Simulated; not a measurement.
# Convergence of SrHg with the k-point mesh

Computed with DFT PBE, scalar-relativistic, plane waves, PAW.

```
Sr Hg
1.0
     3.95500    0.00000    0.00000
     0.00000    3.95500    0.00000
     0.00000    0.00000    3.95500
Sr Hg
1 1
Direct
  0.50000 0.50000 0.50000
  0.00000 0.00000 0.00000
```

* plane-wave cutoff: 420 eV
* occupation rule: Gaussian smearing, 0.1 eV
* spin treatment: unpolarised

The atoms are held and the k-point mesh is swept. Energies are extrapolated to zero smearing and count from the reference run, 16×16×16. The cell isn't necessarily relaxed at this level. The meshes are Γ-centred. Spin–orbit coupling is left out. Pressure is positive in compression.

(1) One run gave ΔE = -219 meV/atom and P = 0.08 GPa. Which k-point mesh did it use, of 1×1×1, 2×2×2, 4×4×4, 6×6×6, 8×8×8, 10×10×10, 12×12×12, 14×14×14?

Results:

(1) 2×2×2. All runs:

```csv
mesh,ΔE (meV/atom),P (GPa),irreducible points
1×1×1,839,-4.84,1
2×2×2,-219,0.08,4
4×4×4,23.2,1.81,10
6×6×6,-8.51,1.35,20
8×8×8,7.40,1.24,35
10×10×10,-5.13,1.45,56
12×12×12,3.43,1.39,84
14×14×14,-2.98,1.39,120
16×16×16,0.00,1.39,165
```

Run times: 9 timed runs behind this (PBE single point; inputs of 2 atoms) took 0.46 to 5.7 s of wall time each (median 1.6 s), on 2 threads (processor not recorded). The program was a development build.
